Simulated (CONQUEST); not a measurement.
# Be2C in CONQUEST: convergence with smearing width

The system is Be2C.

```
C Be
1.0
     3.06177    0.00000    0.00000
     0.00000    3.06177    0.00000
     0.00000    0.00000    4.33000
C Be
2 4
Direct
  0.47933 0.47394 0.50542
  0.97933 0.97394 0.00542
  0.01428 0.47383 0.24988
  0.51428 0.97383 0.74988
  0.48826 0.00597 0.24734
  0.98826 0.50597 0.74734
```

The cell isn't the ideal one: atoms moved at random.

| Item | Value |
| --- | --- |
| Program | CONQUEST 1.3 |
| Task | convergence study |
| Functional | PBE |
| Potentials or basis | PseudoDojo NC PBE, DZP, grid cutoff 120 Ha |
| k mesh | 6 × 6 × 5 |
| Occupations | methfessel-paxton, width 0.4 eV |
| Spin | no spin polarisation |

These are the settings of the first run; the series varies smearing width, with any setting tied to it.

Hardware: 1 thread of AMD EPYC 7B13 (Zen 3) (shared host).

```csv
smearing width,energy less the tightest run (meV/atom),SCF cycles,CPU time (s),peak memory (GiB)
0.4 eV,0.08,7,78,0.65
0.3 eV,0.05,7,78,0.65
0.2 eV,0.01,7,78,0.65
0.1 eV,0.01,7,79,0.65
0.05 eV,0.00,7,82,0.65
0.025 eV,0.00,7,84,0.65
0.01 eV,0.00,7,96,0.65
0.005 eV,0.00,7,110,0.65
```

Against the tightest run, the energy stays within 1 meV/atom from 0.4 eV on. The tightest run that finished is the yardstick and may itself not be fully converged.

Caveat, for the tightest run too: the real-space grid is too coarse here: the forces don't sum to zero and aren't listed, and the energy moves when atoms move against the grid.
